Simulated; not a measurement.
## ZrO2: ⁹¹Zr nuclear quadrupole resonance

Cell: a structure deposited in the COD, ions relaxed with PBE at fixed cell.

Space group Pca2_1 (No. 29); a = 5.2600, b = 5.0680, c = 5.0770 Å.

| site | Wyckoff | site symmetry | x | y | z |
| --- | --- | --- | --- | --- | --- |
| Zr | 4a | 1 | 0.9690 | 0.7329 | 0.7535 |
| O5 | 4a | 1 | 0.6315 | 0.9287 | 0.8894 |
| O9 | 4a | 1 | 0.7672 | 0.4610 | 0.0011 |

One atom of each set is listed.

Computed with an electronic-structure code: DFT, PBE, plane waves and PAW, scalar-relativistic, 420 eV cutoff, Γ-centred 4×4×4 k-points, Fermi–Dirac smearing 0.02 eV.

⁹¹Zr: I = 5/2, Q = -176.0 mb (year-2017 value). Static lattice, zero field.

**Question.** Predict the zero-field ⁹¹Zr lines of each site.

**Answer.** For I = 5/2 and η = 0 the lines are 3|C_Q|/20 and twice that; η pulls their ratio below 2. At large η the states mix, and weaker lines appear at sums of the main ones; lines under 5 % of the strongest are left out.

| site | atoms | V_zz (10²¹ V/m²) | C_Q (MHz) | η | line frequencies (MHz) |
| --- | --- | --- | --- | --- | --- |
| Zr | 4 | 4.42 | -18.8 | 0.82 | 4.42, 5.12, 9.54 |

At this cell the PBE pressure is 6 GPa, so with PBE the cell would grow if it were relaxed. Without spin–orbit coupling (the program notes it for Zr) the gradients can shift by some per cent, and by up to a factor of two, as the program warns.

Run time: the run behind this (12 atoms in its input) took 85 s of wall time on one thread of Arm Neoverse V1. Command: `dft run input.yaml --threads 1 --pin off --max-ram 3072MiB --backend cpu --events-out ev --progress --plain --runs-dir out`. The host was shared, and the program was a development build.
